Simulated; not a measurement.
The system is EuF2.

```
Eu F
1.0
     0.00000    2.89800    2.89800
     2.89800    0.00000    2.89800
     2.89800    2.89800    0.00000
Eu F
1 2
Cartesian
  0.0000 0.0000 0.0000
  4.3470 4.3470 4.3470
  1.4490 1.4490 1.4490
```

Base run:

```yaml
Program: an electronic-structure code
Functional: PBEsol
Potentials_or_basis: built-in PAW
Cutoff: "420 eV (not typed: the program's choice for these potentials)"
k_mesh: 8 × 8 × 8
Occupations: fermi-dirac, width 0.05 eV
Spin: collinear spin, ferromagnetic start
Starting_moments: "[7.0, 0.0, 0.0] μB"
Hubbard_terms: Eu f U = 4 eV
```

Its results: band gap on the k mesh 1.36 eV, indirect (least direct gap 1.49 eV); pressure -0.3 GPa; net moment 7.00 μB per cell; site moments Eu +6.76; F -0.00 μB.

Question: After a change of settings the same cell gave: band gap on the k mesh 2.30 eV, indirect (least direct gap 2.44 eV); pressure 0.0 GPa; net moment 7.00 μB per cell; site moments Eu +6.76; F -0.01 μB. Which change was it?
A. hubbard terms from Eu f U = 4 eV to Eu f U = 6 eV
B. hubbard terms from Eu f U = 4 eV to Eu f U = 8 eV
C. hubbard terms from Eu f U = 4 eV to none; hubbard projectors from ortho-atomic (the default) to none

Answer: A.

Caveats: the magnetic or orbital state may not be the lowest; spin-orbit coupling is left out, which moves the levels of the heavy elements; a cell with one magnetic atom can't hold antiferromagnetic order, which such compounds often take; the PAW data sets come from PBE, with cores solved anew for the run's functional, which leaves a small shift of forces and pressure.

Wall-clock times with 3 atoms in the input: PBEsol band structure, 5.9 s; PBEsol+U band structure (7 runs), 5.5 to 11 s each. They ran on 2 threads of Intel Xeon Platinum 8488C (Sapphire Rapids). Launch command: `dft run input.yaml --threads 2 --pin off --max-ram 5632MiB --backend cpu --events-out ev --progress --plain --runs-dir out`. This isn't a like-for-like benchmark. The hosts were shared with other jobs. The program was a development build.
